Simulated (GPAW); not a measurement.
## TaSeS in GPAW: convergence with k mesh

Crystal: TaSeS.

```
CELL_PARAMETERS angstrom
3.43333 0.00000 0.00000
-1.71666 2.97335 0.00000
0.00000 0.00000 6.39995
ATOMIC_POSITIONS crystal
Ta 0.00000 0.00000 0.01060
Se 0.66667 0.33333 0.74391
S 0.33333 0.66667 0.24549
```

The cell comes from a database or a generator and needn't be the stable form of this composition.

- Program: GPAW 26.7.0
- Task: convergence study
- Functional: RPBE
- Potentials or basis: the program's PAW data sets (release 1.2.1) made for this functional
- Cutoff: 600 eV
- Basis: pw
- k mesh: 2 × 2 × 1
- Occupations: fermi-dirac, width 0.05 eV
- Spin: no spin polarisation

These are the settings of the first run; the series varies k mesh, with any setting tied to it.

Hardware: 1 thread of Arm Neoverse V1, on a shared host.

**Question.** The values tried are 2 × 2 × 1, 3 × 3 × 2, 4 × 4 × 2, 5 × 5 × 2, 6 × 6 × 3, 7 × 7 × 3, 8 × 8 × 4, 10 × 10 × 5, 12 × 12 × 6, loosest first. From which on does the pressure stay within 0.1 GPa of the tightest run that finished?

**Answer.** From 7 × 7 × 3 on.

```
     k mesh  energy less the tightest run, at zero smearing (meV/atom)  pressure (GPa)  largest force (eV/Å)  SCF cycles  CPU time (s)  peak memory (GiB)
  2 × 2 × 1                                                     416.14            5.76                 0.798          12           4.9               0.15
  3 × 3 × 2                                                      27.13            1.80                 0.171          12           8.9               0.16
  4 × 4 × 2                                                      -1.37            2.39                 0.214          12            11               0.16
  5 × 5 × 2                                                       2.91            2.66                 0.283          11            12               0.16
  6 × 6 × 3                                                      11.27            2.42                 0.124          11            18               0.17
  7 × 7 × 3                                                       8.46            2.25                 0.054          11            21               0.17
  8 × 8 × 4                                                       6.22            2.31                 0.023          11            35               0.19
10 × 10 × 5                                                      -0.38            2.34                 0.070          11            56               0.22
12 × 12 × 6                                                       0.00            2.29                 0.067          11            94               0.28
```

Against the tightest run, the energy stays within 1 meV/atom from 10 × 10 × 5 on; the largest force stays within 0.005 eV/Å from 10 × 10 × 5 on. Meshes of other sizes hit other points, so gaps and Fermi surfaces needn't settle smoothly. The tightest run that finished is the yardstick and may itself not be fully converged.

Caveat, for the tightest run too: this functional lacks dispersion, which binds the layers, so the pressure and a relaxed spacing across them are unreliable. Spin-orbit coupling is left out, which matters for the levels of Ta.
